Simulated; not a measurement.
InGaP₂ films: biaxial stress and wafer bow

Plane-wave DFT, PBEsol, scalar-relativistic PAW potentials, cutoff 420 eV, no spin-orbit coupling; no spin polarisation. InGaP₂ in space group R3m, a structure that wasn't matched to a measured phase, strained equally along a and b of the conventional cell, with c and the atoms relaxed within the symmetry (a film with c along the normal). Stress is the in-plane mean, tension positive.

| strain (%) | stress (GPa) | E − E(0) (meV/atom) |
| --- | --- | --- |
| -3.0 | -5.11 | 20.9 |
| -2.0 | -3.30 | 9.1 |
| -1.0 | ? | 2.2 |
| +0.0 | 0.01 | 0.0 |
| +1.0 | 1.50 | 2.2 |
| +2.0 | 2.89 | 8.4 |
| +3.0 | 4.17 | 18.6 |

Q: Fit the stress, get the biaxial modulus and predict the missing row.

A: A parabola through the given rows is σ = 0.01 + 1.547 ε -0.0531 ε² GPa (ε in %), so M = dσ/dε = 155 GPa at zero. It predicts -1.59 GPa at -1.0 %; the run gave -1.60 GPa. The miss is 0.01 GPa, so the fit holds. The negative square term means that the film is stiffer in compression than in tension. The energies check it: E/V = Mε² at small strain, and a cubic fit with V = 22.72 Å³/atom gives M = 155 GPa, in agreement.

Q: How much does a 50 nm film at -0.3 % strain bow a 300 mm Si(001) wafer 775 μm thick?

A: The fit, without its small constant, gives σ = -0.47 GPa. Stoney's formula, κ = 6σt_f/(M_s t_s²) with M_s = 180.5 GPa for Si(001) (literature), gives |κ| = 1.30×10⁻³ m⁻¹ and a bow κr²/2 = 14.6 μm at r = 150 mm, with the film side convex (compression pushes the centre up). This assumes a single-crystal or fully textured, unrelaxed film at 0 K.

Cost: about 12 core-minutes for the runs cited, on AMD EPYC 9R45 (Zen 5) (shared hosts).

The in-plane response softens steadily from compression to tension, and the energies show the same asymmetry: 20.9 meV/atom at -3.0 % against 18.6 meV/atom at +3.0 %. This is the usual anharmonicity of partly ionic covalent bonds, whose short-range repulsion steepens on compression while the restoring force weakens on stretching. Because c and the atoms relax, the modulus reflects a mixture of bond stretching and softer bond-angle bending, with the Poisson response relieving part of the load.

At the small strain used for the wafer, anharmonicity hardly matters: the bow follows the linear modulus and scales with the product of film stress and thickness. The modulus does, however, belong to a film with c along the normal. If the R3m cell is the familiar CuPt-type ordering of a zinc-blende alloy, c is a ⟨111⟩ direction, and ordinary (001) epitaxy would incline it to the wafer normal. Such a film would probably be softer in-plane and bow the wafer less at equal strain, since zinc-blende semiconductors are biaxially stiffer on (111) than on (001).
